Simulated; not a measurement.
# NiO, rocksalt type: relaxing cell and atoms

Wanted: the geometry at rest of NiO, rocksalt type (a known structure type filled with other elements, at an estimated volume), relaxing cell and atoms, and its electronic structure there.

Method: DFT, PBE, with U_eff = 4.26 eV on Ni d, collinear spin, plane waves, PAW.

**The experiment to reproduce.**

From “Structural, optical and electronic properties of Ni1−xCoxO in the complete composition range”, 2020, pmc:9058517, for a ceramic of NiO at 300 K: lattice constant a 4.1801 ± 0.0003 Å.

The runs below are set against these values where they give the same quantity.

### Step 1. The cell

It takes space group Fm-3m (No. 225, cubic). The conventional cell has a = 4.086 Å, b = 4.086 Å, c = 4.086 Å, α = 90.00°, β = 90.00°, γ = 90.00°. Ni (site symmetry m-3m) is surrounded by 6 O at 2.04 Å. O (site symmetry m-3m) has 6 Ni at 2.04 Å as nearest neighbours.

The coordinates stand in the input below.

The first density is read from a saved solution for the starting cell.

### Step 2. Relaxing

File input.yaml:

```yaml
crystal:
  lattice:
    - [4.08615704, 2.04307852, 2.04307852]
    - [2.04307852, 4.08615704, 2.04307852]
    - [2.04307852, 2.04307852, 4.08615704]
  atoms:
    - { symbol: Ni, position: [0.0, 0.0, 0.0], spin: 2.0 }
    - { symbol: Ni, position: [0.5, 0.5, 0.5], spin: 2.0 }
    - { symbol: O, position: [0.25, 0.25, 0.25] }
    - { symbol: O, position: [0.75, 0.75, 0.75] }
  symmetry: { detect: false, time_reversal: true }
kpoints:
  mp_grid: { grid: [7, 7, 7], shift: [0, 0, 0] }
magnetization:
  spin_polarized: true
scf:
  occupations: { method: fermi_dirac }
  lower_state_search: "off"
hamiltonian:
  pseudopotentials: { kind: paw }
  xc: pbe
  hubbard:
    sites: [{ species: Ni, l: d, u_eff: 4.26 }]
    projectors: all-electron-ortho-atomic
basis:
  ecutwfc: 420
  fft_grid_basis: typed
relax:
  max_steps: 40
  cell: { p_target: 0.0 }
  f_tol: 0.03
output:
  forces: true
  stress: true
  eigenvalues: true
  bader: true
  populations: true
  elf: true
  write_potential: true
  volumetric_format: npy
  dos:
    e_range: [-12, 8]
    de: 0.05
    projected: { site_lists: { Ni: [Ni], O: [O] } }
  write_density: true
checkpoint:
  read: saved_state
```

The run is started by

```sh
$ dft run input.yaml --threads 2 --pin off --max-ram 4096MiB --backend cpu --events-out ev --progress --plain --runs-dir out
```

The log of the run:

```text
Warning: checkpoint.read: basis.xc_grid differs: saved 1, current 2 (points along each axis for each point of the dense box; where the key is left out runs that use forces, runs that use the stress, dielectric runs by a finite field, finite-displacement phonons, runs of phonons.displacement_patterns under a GGA or a meta-GGA, phonons by method: dfpt, dielectric runs by the response, runs on support functions, runs on PAW files under a meta-GGA or a hybrid on one, runs at kind: all_electron or under a hybrid on a GGA, runs under a text's formulas of a gradient, and runs on PAW files that evaluate rPW86 or Becke's exchange or LYP's correlation can take a finer level, which can go by the root key accuracy; a number is taken as typed: the saved number, typed, holds this deck to the state's level, where the deck is accepted there); the SCF iterates at this deck's level from the saved density; a trajectory continued from that state goes on on another energy surface; basis.xc_grid: 1, typed and accepted, keeps it on the saved one
Warning: RAYON_NUM_THREADS=2 ignored (pool sized by the plan → 2); use --threads N
Ni: projections on atomic orbitals take those of the free atom [Ne] 3s2 3p6 3d8 4s2, of charge +0.00 (hamiltonian.pseudopotentials.projection_atoms); the dataset's partial waves leave at most 1.6e-6 of an orbital's norm unspanned inside its sphere
O: projections on atomic orbitals take those of the free atom [He] 2s2 2p4, of charge +0.00 (hamiltonian.pseudopotentials.projection_atoms); the dataset's partial waves leave at most 1.9e-8 of an orbital's norm unspanned inside its sphere
the start keeps a symmetry that the run doesn't impose, so 4 atoms are moved at random by 1.00e-2 Å, to let the relaxation leave a saddle point. relax.escape_saddle: false keeps them in place
Engine: dft, aarch64-unknown-linux-gnu
Pseudopotentials: kind: paw
Pseudopotential: Ni, paw, valence charge 18, recommended cutoff 420 eV (normal), Ni.paw
Pseudopotential: O, paw, valence charge 6, recommended cutoff 420 eV (normal), O.paw
Functional definition: PBE
  parameter kappa = 0.804
  parameter beta = 0.06672455060314922
  exchange = pbe_x(kappa = kappa, mu = beta*pi^2/3)
  correlation = pbe_c(beta = beta)
Crystal: 4 atoms, lattice volume = 34.113 Å³
Basis set: ecut = 420 eV, 663 PW (Γ), exchange–correlation on 72×72×72 points (8 copies of the dense FFT grid, shifted against one another)
Bands: 32, of which v1, the nominal top of the filled ones, is band 24 counted from 1 (23 counted from 0)
Symmetry: 1 space group operations
k-points: 172 of 343 (time reversal used)
Non-local potential: Ni, projectors of the file, l = 0: 3, l = 1: 2, l = 2: 3, l = 3: 1
Non-local potential: O, projectors of the file, l = 0: 2, l = 1: 2, l = 2: 1
PAW form: soft (Blöchl's): semilocal exchange-correlation on the pseudo side does not see the compensation charge
PAW one-centre angular grid: Ni, 590 points (default); XC on 64 Gauss nodes
PAW one-centre angular grid: O, 110 points (default); XC on 64 Gauss nodes
Initial density: read from a saved state, or passed on in memory by an earlier SCF of this step, an earlier step, the calling program or the single point that the run made first
Starting moments: Σ|m| = 4 μB on 2 of 4 sites; this step starts from the density that it was given
Initial wavefunctions: pseudopotential atomic-orbital guess
Functional: x = pbe(κ = 0.804, μ = 0.2195149727645171), c = pbe(β = 0.06672455060314922)
iter 1 solved again at ethr=8.05e-5 eV; its pass at ethr=3.10e-3 eV (dr2=3.86e-2 eV) is discarded
SCF iter   1: F=—  HF=-12808.132427 eV  |F-HF|=—  |Δ(HF+E_count)|=         —  Δρ=4.30e-2 (↑4.30e-2 ↓4.25e-2)  dr2=3.84e-2  dr2_m=4.24e-1  M=-0.000 μB ∫|m|=3.479 μB  β_m=0.30  ethr=8.05e-5  ⟨swp⟩=1.1  Hψ=51635  notcnv=0
preconditioner: auto → none  [insulator: Δε(μ)=3.064 eV  Ē_g=14.962 eV  σ=0.100 eV  W_gap=1.00  n_scr=16 (ndim 8)  ℏωp=36.0 eV  f_vac=0.009  D(μ)=0.00/eV (n_scr^D=0)  ε∞_Penn≈6.8]
SCF iter   2: F=—  HF=-12808.910836 eV  |F-HF|=—  |Δ(HF+E_count)|=   7.78e-1  Δρ=3.00e-2 (↑3.00e-2 ↓2.96e-2)  dr2=1.69e-2  dr2_m=2.07e-1  M=-0.000 μB ∫|m|=3.469 μB  β_m=0.30  ethr=8.01e-5  ⟨swp⟩=2.0  Hψ=18916  notcnv=0
SCF iter   3: F=—  HF=-12809.428128 eV  |F-HF|=—  |Δ(HF+E_count)|=   5.17e-1  Δρ=1.93e-2 (↑1.93e-2 ↓1.91e-2)  dr2=3.44e-3  dr2_m=1.03e-1  M=0.000 μB ∫|m|=3.470 μB  β_m=0.30  ethr=3.51e-5  ⟨swp⟩=2.0  Hψ=19643  notcnv=0
SCF iter   4: F=—  HF=-12809.683697 eV  |F-HF|=—  |Δ(HF+E_count)|=   2.56e-1  Δρ=1.29e-2 (↑1.29e-2 ↓1.28e-2)  dr2=2.07e-4  dr2_m=5.14e-2  M=-0.000 μB ∫|m|=3.462 μB  β_m=0.30  ethr=7.16e-6  ⟨swp⟩=2.0  Hψ=21850  notcnv=0
SCF iter   5: F=—  HF=-12809.797794 eV  |F-HF|=—  |Δ(HF+E_count)|=   1.14e-1  Δρ=9.01e-3 (↑9.01e-3 ↓9.00e-3)  dr2=3.93e-5  dr2_m=2.53e-2  M=0.000 μB ∫|m|=3.461 μB  β_m=0.30  ethr=4.31e-7  ⟨swp⟩=2.0  Hψ=22030  notcnv=0  defer=2
SCF iter   6: F=—  HF=-12809.855856 eV  |F-HF|=—  |Δ(HF+E_count)|=   5.81e-2  Δρ=6.32e-3 (↑6.32e-3 ↓6.30e-3)  dr2=1.00e-5  dr2_m=1.25e-2  M=-0.000 μB ∫|m|=3.460 μB  β_m=0.30  ethr=8.19e-8  ⟨swp⟩=2.0  Hψ=21896  notcnv=0  defer=2
SCF iter   7: F=—  HF=-12809.885237 eV  |F-HF|=—  |Δ(HF+E_count)|=   2.94e-2  Δρ=4.42e-3 (↑4.42e-3 ↓4.42e-3)  dr2=4.54e-6  dr2_m=6.12e-3  M=-0.000 μB ∫|m|=3.460 μB  β_m=0.30  ethr=2.09e-8  ⟨swp⟩=3.0  Hψ=21981  notcnv=0  defer=2
Mixer restart at iter 7: flushing history
spin-set hold released at iteration 7 (site moments contracting): the magnetisation degrees of freedom join the quasi-Newton model from the next iteration; the mixer history was flushed
SCF iter   8: F=—  HF=-12809.899961 eV  |F-HF|=—  |Δ(HF+E_count)|=   1.47e-2  Δρ=3.10e-3 (↑3.10e-3 ↓3.10e-3)  dr2=7.21e-7  dr2_m=3.00e-3  M=-0.000 μB ∫|m|=3.459 μB  β_m=0.65  ethr=9.47e-9  ⟨swp⟩=3.3  Hψ=22733  notcnv=0  defer=2
SCF iter   9: F=—  HF=-12809.914753 eV  |F-HF|=—  |Δ(HF+E_count)|=   1.48e-2  Δρ=2.82e-4 (↑2.82e-4 ↓2.44e-4)  dr2=6.84e-5  dr2_m=1.85e-6  M=-0.000 μB ∫|m|=3.458 μB  β_m=0.50  ethr=1.50e-9  ⟨swp⟩=3.8  Hψ=31350  notcnv=0  defer=2
SCF iter  10: F=—  HF=-12809.914740 eV  |F-HF|=—  |Δ(HF+E_count)|=   1.28e-5  Δρ=1.03e-4 (↑1.03e-4 ↓8.80e-5)  dr2=4.18e-6  dr2_m=1.51e-6  M=0.000 μB ∫|m|=3.457 μB  β_m=0.47  ethr=1.50e-9  ⟨swp⟩=3.0  Hψ=21836  notcnv=0  defer=2
SCF iter  11: F=—  HF=-12809.914742 eV  |F-HF|=—  |Δ(HF+E_count)|=   2.28e-6  Δρ=4.45e-5 (↑3.77e-5 ↓4.45e-5)  dr2=1.71e-7  dr2_m=4.42e-7  M=-0.000 μB ∫|m|=3.457 μB  β_m=0.53  ethr=1.50e-9  ⟨swp⟩=2.0  Hψ=19123  notcnv=0  defer=2
SCF iter  12: F=—  HF=-12809.914744 eV  |F-HF|=—  |Δ(HF+E_count)|=   1.49e-6  Δρ=2.82e-5 (↑2.82e-5 ↓1.85e-5)  dr2=1.52e-7  dr2_m=1.35e-7  M=0.000 μB ∫|m|=3.457 μB  β_m=0.63  ethr=2.08e-10  ⟨swp⟩=9.0  Hψ=76155  notcnv=0
SCF iter  13: F=—  HF=-12809.914744 eV  |F-HF|=—  |Δ(HF+E_count)|=   4.78e-7  Δρ=2.72e-5 (↑1.54e-5 ↓2.72e-5)  dr2=5.05e-7  dr2_m=2.49e-8  M=-0.000 μB ∫|m|=3.457 μB  β_m=0.43  ethr=3.17e-10  ⟨swp⟩=2.0  Hψ=18438  notcnv=0
SCF iter  14: F=-12809.914744 eV  HF=-12809.914744 eV  |F-HF|=5.10e-9  |Δ(HF+E_count)|=   9.74e-8  Δρ=3.44e-6 (↑1.90e-6 ↓3.44e-6)  dr2=6.67e-10  dr2_m=1.86e-9  M=-0.000 μB ∫|m|=3.457 μB  ethr=2.08e-10  ⟨swp⟩=5.8  Hψ=64476  notcnv=0
WARN: the starting moments were not kept: 1 of 2 ended reversed and 1 kept their direction, counting a site from 0.1 of the cell's largest site moment. The largest reversed, site 1 (counted from 0, in the order of the report's site_moments_mub), started with +2.0 μB and closes at -1.6e0 μB in its sphere. The net magnetisation is 2.9e-12 μB in size, at most 0.1 of the 4 μB that the starting moments add up to as vectors. The SCF closed on another magnetic arrangement than the starting moments describe; that does not show which of the two is lower. This SCF took its magnetisation from a saved state (the deck's checkpoint.read, a session's seed or a resume), or from the single point or search that the run made first, and not from the starting moments. Where the run's atoms have moved since that state, how it is taken is a key of its own (checkpoint.density_extrapolation: follow_atoms, where typed, takes the whole of its magnetisation to them with its atoms, but for some exceptions; the density_extrapolation keyword of a session's seed is the same key). To be rid of a resumed run's state, run its deck in a fresh run directory. To be rid of the state of a single point that the run made first, give starting moments in the input or, where a deck that gives them still makes one, type scf.lower_state_search: off. To try another start, run it without that state.
SCF 1 converged in 14 iterations: F = -12809.914744 eV  dr2 = 6.67e-10
Initial density: handed on by an earlier stage of this run
Initial wavefunctions: those handed on with the density
iter 1 solved again at ethr=4.93e-6 eV; its pass at ethr=3.10e-3 eV (dr2=2.37e-3 eV) is discarded
SCF iter   1: F=—  HF=-12809.891569 eV  |F-HF|=—  |Δ(HF+E_count)|=         —  Δρ=1.04e-2 (↑9.35e-3 ↓1.04e-2)  dr2=2.33e-3  dr2_m=2.77e-2  M=0.000 μB ∫|m|=3.457 μB  β_m=0.30  ethr=4.93e-6  ⟨swp⟩=1.4  Hψ=40731  notcnv=0
preconditioner: auto → none  [insulator: Δε(μ)=2.954 eV  Ē_g=14.931 eV  σ=0.100 eV  W_gap=1.00  n_scr=16 (ndim 8)  ℏωp=36.0 eV  f_vac=0.000  D(μ)=0.00/eV (n_scr^D=0)  ε∞_Penn≈6.8]
SCF iter   2: F=—  HF=-12809.901620 eV  |F-HF|=—  |Δ(HF+E_count)|=   1.01e-2  Δρ=7.20e-3 (↑6.64e-3 ↓7.20e-3)  dr2=8.38e-4  dr2_m=1.36e-2  M=0.000 μB ∫|m|=3.457 μB  β_m=0.63  ethr=4.86e-6  ⟨swp⟩=1.4  Hψ=14518  notcnv=0
SCF iter   3: F=—  HF=-12809.913154 eV  |F-HF|=—  |Δ(HF+E_count)|=   1.15e-2  Δρ=2.11e-3 (↑2.11e-3 ↓2.06e-3)  dr2=6.48e-3  dr2_m=3.06e-5  M=-0.000 μB ∫|m|=3.457 μB  β_m=0.45  ethr=1.75e-6  ⟨swp⟩=2.0  Hψ=19264  notcnv=0
SCF iter   4: F=—  HF=-12809.911792 eV  |F-HF|=—  |Δ(HF+E_count)|=   1.36e-3  Δρ=1.94e-4 (↑1.94e-4 ↓1.78e-4)  dr2=1.48e-5  dr2_m=5.13e-6  M=0.000 μB ∫|m|=3.457 μB  β_m=0.53  ethr=1.75e-6  ⟨swp⟩=2.0  Hψ=16512  notcnv=0
SCF iter   5: F=—  HF=-12809.911797 eV  |F-HF|=—  |Δ(HF+E_count)|=   5.44e-6  Δρ=9.17e-5 (↑7.00e-5 ↓9.17e-5)  dr2=2.85e-6  dr2_m=1.03e-6  M=0.000 μB ∫|m|=3.457 μB  β_m=0.61  ethr=3.09e-8  ⟨swp⟩=2.0  Hψ=15461  notcnv=0
SCF iter   6: F=—  HF=-12809.911800 eV  |F-HF|=—  |Δ(HF+E_count)|=   2.97e-6  Δρ=1.21e-4 (↑7.88e-5 ↓1.21e-4)  dr2=9.71e-6  dr2_m=5.47e-7  M=0.000 μB ∫|m|=3.457 μB  β_m=0.46  ethr=5.93e-9  ⟨swp⟩=2.0  Hψ=19092  notcnv=0  recentre
SCF iter   7: F=—  HF=-12809.911799 eV  |F-HF|=—  |Δ(HF+E_count)|=   1.52e-6  Δρ=2.66e-5 (↑2.65e-5 ↓2.66e-5)  dr2=1.33e-7  dr2_m=1.36e-7  M=0.000 μB ∫|m|=3.457 μB  β_m=0.73  ethr=5.93e-9  ⟨swp⟩=2.0  Hψ=18060  notcnv=0
SCF iter   8: F=—  HF=-12809.911800 eV  |F-HF|=—  |Δ(HF+E_count)|=   9.76e-7  Δρ=4.33e-5 (↑4.33e-5 ↓2.83e-5)  dr2=1.11e-6  dr2_m=6.49e-8  M=0.000 μB ∫|m|=3.457 μB  β_m=0.73  ethr=2.08e-10  ⟨swp⟩=9.2  Hψ=77609  notcnv=0
SCF iter   9: F=—  HF=-12809.911800 eV  |F-HF|=—  |Δ(HF+E_count)|=   1.60e-7  Δρ=2.05e-5 (↑2.05e-5 ↓1.58e-5)  dr2=2.03e-7  dr2_m=2.89e-8  M=0.000 μB ∫|m|=3.457 μB  β_m=0.78  ethr=2.76e-10  ⟨swp⟩=2.0  Hψ=19092  notcnv=0
SCF iter  10: F=-12809.911800 eV  HF=-12809.911800 eV  |F-HF|=4.24e-9  |Δ(HF+E_count)|=   2.57e-7  Δρ=8.80e-6 (↑8.00e-6 ↓8.80e-6)  dr2=3.36e-8  dr2_m=7.93e-9  M=0.000 μB ∫|m|=3.457 μB  ethr=2.08e-10  ⟨swp⟩=8.9  Hψ=72183  notcnv=0
the starting moments were not kept: 1 of 2 ended reversed and 1 kept their direction, counting a site from 0.1 of the cell's largest site moment. The largest reversed, site 1 (counted from 0, in the order of the report's site_moments_mub), started with +2.0 μB and closes at -1.6e0 μB in its sphere. The net magnetisation is 4.3e-10 μB in size, at most 0.1 of the 4 μB that the starting moments add up to as vectors.
SCF 2 converged in 10 iterations: F = -12809.911800 eV  dr2 = 3.36e-8
relax step   1: F+E_penalty+E_count = -12809.91179997 eV  Δ(F+E_penalty+E_count) = +0.000e0 eV  max|allowed force component| = 2.453e-1 eV/Å  Δτ_max = 0.0000 Å  P = +25.006 GPa  Ω = 34.113 Å³  (10 SCF iters, dr2 threshold 1.00e-7 eV, accepted)
Crystal: 4 atoms, lattice volume = 35.814 Å³
Basis set: ecut = 420 eV, 683 PW (Γ), exchange–correlation on 72×72×72 points (8 copies of the dense FFT grid, shifted against one another)
iter 1 solved again at ethr=3.83e-5 eV; its pass at ethr=3.10e-3 eV (dr2=1.84e-2 eV) is discarded
SCF iter   1: F=—  HF=-12810.081182 eV  |F-HF|=—  |Δ(HF+E_count)|=         —  Δρ=1.21e-2 (↑7.35e-3 ↓1.21e-2)  dr2=1.79e-2  dr2_m=2.73e-2  M=-0.000 μB ∫|m|=3.504 μB  β_m=0.30  ethr=3.83e-5  ⟨swp⟩=1.2  Hψ=51352  notcnv=0
preconditioner: auto → none  [insulator: Δε(μ)=2.951 eV  Ē_g=14.482 eV  σ=0.100 eV  W_gap=1.00  n_scr=16 (ndim 8)  ℏωp=35.1 eV  f_vac=0.000  D(μ)=0.00/eV (n_scr^D=0)  ε∞_Penn≈6.9]
SCF iter   2: F=—  HF=-12810.087694 eV  |F-HF|=—  |Δ(HF+E_count)|=   6.51e-3  Δρ=7.31e-3 (↑7.31e-3 ↓7.05e-3)  dr2=2.97e-3  dr2_m=1.51e-2  M=-0.000 μB ∫|m|=3.487 μB  β_m=0.41  ethr=3.73e-5  ⟨swp⟩=2.0  Hψ=17386  notcnv=0
SCF iter   3: F=—  HF=-12810.094820 eV  |F-HF|=—  |Δ(HF+E_count)|=   7.13e-3  Δρ=4.37e-3 (↑2.96e-3 ↓4.37e-3)  dr2=2.64e-3  dr2_m=3.87e-3  M=-0.000 μB ∫|m|=3.495 μB  β_m=0.48  ethr=6.19e-6  ⟨swp⟩=2.0  Hψ=18507  notcnv=0
SCF iter   4: F=—  HF=-12810.097651 eV  |F-HF|=—  |Δ(HF+E_count)|=   2.83e-3  Δρ=9.54e-4 (↑9.54e-4 ↓5.89e-4)  dr2=2.61e-4  dr2_m=1.32e-4  M=0.000 μB ∫|m|=3.487 μB  β_m=0.45  ethr=5.49e-6  ⟨swp⟩=2.4  Hψ=16416  notcnv=0
SCF iter   5: F=—  HF=-12810.097698 eV  |F-HF|=—  |Δ(HF+E_count)|=   4.61e-5  Δρ=2.20e-4 (↑1.87e-4 ↓2.20e-4)  dr2=2.33e-5  dr2_m=6.94e-6  M=-0.000 μB ∫|m|=3.487 μB  β_m=0.49  ethr=5.44e-7  ⟨swp⟩=2.1  Hψ=16279  notcnv=0
```

(Part 1 of 2 ends here.)

The run behind this (4 atoms in its input) took 6.2 min of wall time on 2 threads of Arm Neoverse V1. The host was shared with other jobs. The program was a development build.
